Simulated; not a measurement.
# Which way does TlCl + LiF ⇌ TlF + LiCl run?

Plane-wave DFT with scalar-relativistic PAW potentials, cutoff 420 eV, Γ-centred meshes chosen by cell and gap, Gaussian smearing with energies taken to zero width. Every cell was relaxed (cell and atoms) in a run of its own, within the symmetry of its start. Functional: PBEsol.

Total energies hold large constants for each element; a whole number of eV per atom of each element is taken off below, which cancels in a balanced reaction.

| compound | lowest structure computed | structures tried | V (Å³/atom) | gap on mesh (eV) | E (eV per formula unit, common shift removed) |
| --- | --- | --- | --- | --- | --- |
| TlCl | Cmcm | 3 | 29.11 | 2.38 | -1.3368 |
| LiF | Fm-3m | 2 | 8.05 | 9.05 | -5.5567 |
| TlF | P4/nmm | 2 | 20.83 | 2.97 | -2.6329 |
| LiCl | Fm-3m | 2 | 16.22 | 6.35 | -3.4814 |

Task: Work out the reaction energy at 0 K.

Result: ΔE = E(TlF) + E(LiCl) − E(TlCl) − E(LiF) = 0.779 eV, or 75 kJ per mole of reaction (195 meV/atom). The left side is lower: Tl takes Cl and Li takes F. Pauling's electronegativities (Li 0.98, Tl 1.62; Cl 3.16, F 3.98) would pair Li with F, the most ionic bond; the result follows that. All four are computed as solids; where they are solids at ordinary conditions entropy changes little. A lower structure that wasn't tried would shift the value, and mixed crystals may lie lower than either side. This functional puts TlCl lowest in Cmcm, which isn't its usual phase at room temperature.

Spin-orbit coupling is left out, which matters for the bands of heavy elements. For Tl, Pb and Bi spin-orbit coupling shifts energies too.

Cost: 4 timed runs behind this (PBEsol cell relaxation; inputs of 2 to 4 atoms) took 0.94 to 16 s of wall time each, on 1 to 4 threads of various Intel Xeon processors (where recorded). Some hosts were shared, and the program was a development build.
